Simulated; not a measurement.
Input and command of a plane-wave DFT calculation:

```yaml
crystal:
  lattice:
    - [3.7078097449, 0.0, 0.0]
    - [0.0, 3.8511529052, 0.0]
    - [0.0, 0.0, 5.4391746787]
  atoms:
    - { symbol: Ba, position: [0.5, 0.5, 0.5] }
    - { symbol: Sr, position: [0.0, 0.0, 0.0] }
    - { symbol: O, position: [0.5, 0.5, 0.0] }
    - { symbol: O, position: [0.0, 0.0, 0.5] }
basis:
  ecutwfc: 420
kpoints:
  mp_grid: { grid: [8, 8, 6] }
hamiltonian:
  xc: pbe
scf:
  occupations: { method: gaussian, width: 0.02 }
output:
  forces: true
  stress: true
  eigenvalues: true
relax:
  adjacent_minimum: "off"
  f_tol: 0.008
  max_steps: 40
  cell: { stress_tol: 0.015, fix: [a, angles] }
```

```bash
dft run input.yaml --threads 1 --pin off --max-ram 2560MiB --backend cpu --events-out ev --progress --plain --runs-dir out
```

Processor: Arm Neoverse V1, 1 thread, on a host shared with other jobs.

**Question.** Estimate time, memory and problem size.

**Answer.** About 55 s on 1 thread of Arm Neoverse V1 (shared host), peak memory 0.44 GiB. It solves 20 bands at 100 k points (the mesh reduced by the symmetry that the task leaves, which can be less than the crystal's) with about 1499 plane waves (on the last cell), in 31 SCF iterations over 5 ionic steps.
